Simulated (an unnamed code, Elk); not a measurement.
**Deforming InSe**

```
CELL_PARAMETERS angstrom
5.86790 -2.05500 0.00000
5.86790 2.05500 0.00000
-1.59942 0.00000 4.32366
ATOMIC_POSITIONS crystal
In 0.88400 0.88400 0.00500
In 0.11600 0.11600 0.99500
Se 0.66000 0.66000 0.64200
Se 0.34000 0.34000 0.35800
```

Atom numbers follow the list: In1, In2, Se3, Se4.

The cell comes from COD entry 1540841, which wasn't checked; take it as a given geometry.

No spin–orbit coupling, which matters for the heavy atoms here.

Level of theory: DFT, PBE, all-electron APW+lo, Dirac cores, scalar-relativistic bands (Elk 11.2.3 with local patches).

The runs use a Γ-centred 6×6×6 k mesh, Fermi–Dirac smearing of 0.0136 eV, R·Kmax = 8 on the mean sphere radius, lmax = 10, no spin polarisation; the unnamed code's LAPW agrees with Elk's plain run of this crystal within 0.15 eV in the gap (where the two part, Elk's levels and gaps are left out).

x, y and z are the Cartesian axes of the cell as listed; fractional coordinates follow a strain, and an engineering shear is twice the off-diagonal strain component.

**Question.** With this change (equal xy, yz and zx engineering shear strains of -3 %), what becomes of the gap?

**Answer.** Gap on the k mesh 1.09 → 1.16 eV.

**Question.** With this change (equal xy, yz and zx engineering shear strains of -1 %), what becomes of the gap?

**Answer.** Gap on the k mesh 1.09 → 1.12 eV.

**Question.** With this change (equal xy, yz and zx engineering shear strains of +2 %), what becomes of the gap?

**Answer.** Gap on the k mesh 1.09 → 0.99 eV.

With equal xy, yz and zx engineering shear strains of -2 %: gap on the k mesh 1.09 → 1.15 eV.

With equal xy, yz and zx engineering shear strains of +3 %: gap on the k mesh 1.09 → 0.93 eV.

Wall time of the runs with 4 atoms in the input: unnamed code, 1.7 min. They ran on one thread of various Arm Neoverse and Intel Xeon processors. The hosts were shared, and the unnamed code was a development build.
